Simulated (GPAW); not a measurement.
The system is TiB2.

```xyz
3
Lattice="3.0292 0.0000 0.0000 -1.5146 2.6234 0.0000 0.0000 0.0000 3.2284" Properties=species:S:1:pos:R:3 pbc="T T T"
Ti    0.0000    0.0000    0.0000
B     1.5146    0.8745    1.6142
B     0.0000    1.7489    1.6142
```

| Item | Value |
| --- | --- |
| Program | GPAW 26.7.0 |
| Task | relaxation of cell and atoms |
| Functional | PBEsol |
| Dispersion | D3(BJ)+ATM |
| Potentials or basis | PAW data sets generated in the run's folder for this functional |
| Cutoff | 800 eV |
| Basis | pw |
| k mesh | 7 × 7 × 6 |
| Occupations | fermi-dirac, width 0.05 eV |
| Spin | no spin polarisation |

At the start: pressure -10.1 GPa; volume 8.55 Å³/atom.

Q: How do energy, volume and symmetry change on relaxing?

A: Over 6 steps the energy falls by 10.9 meV/atom and the volume is 8.22 Å³/atom (-3.9 %); space group P6/mmm (No. 191, to 0.05 Å).

Step by step:
```tsv
step	energy change (eV)	largest force (eV/Å)	pressure (GPa)	volume (Å³)
1	0.0000	0.0000	-10.11	25.66
2	-0.0110	0.0000	-8.25	25.46
3	-0.0310	0.0000	0.63	24.60
4	-0.0315	0.0000	0.28	24.63
5	-0.0326	0.0000	-0.41	24.68
6	-0.0327	0.0000	-0.23	24.66
```

Final structure:
```cif
data_structure
_symmetry_space_group_name_H-M 'P 1'
_symmetry_Int_Tables_number 1
_cell_length_a 3.0022
_cell_length_b 3.0022
_cell_length_c 3.1588
_cell_angle_alpha 90.000
_cell_angle_beta 90.000
_cell_angle_gamma 120.000
_cell_volume 24.66
loop_
_atom_site_label
_atom_site_type_symbol
_atom_site_fract_x
_atom_site_fract_y
_atom_site_fract_z
_atom_site_occupancy
Ti1 Ti 0.00000 0.00000 0.00000 1
B1 B 0.66667 0.33333 0.50000 1
B2 B 0.33333 0.66667 0.50000 1
```

Caveat: the real-space grid changes only in steps as the cell moves; pairwise dispersion overbinds metals, which lowers pressure and volume.

Timing: the GPAW run behind this (3 atoms in its input) took 49 s (wall time) on one thread of Intel Xeon 6975P-C (Granite Rapids). The host was shared with other jobs.
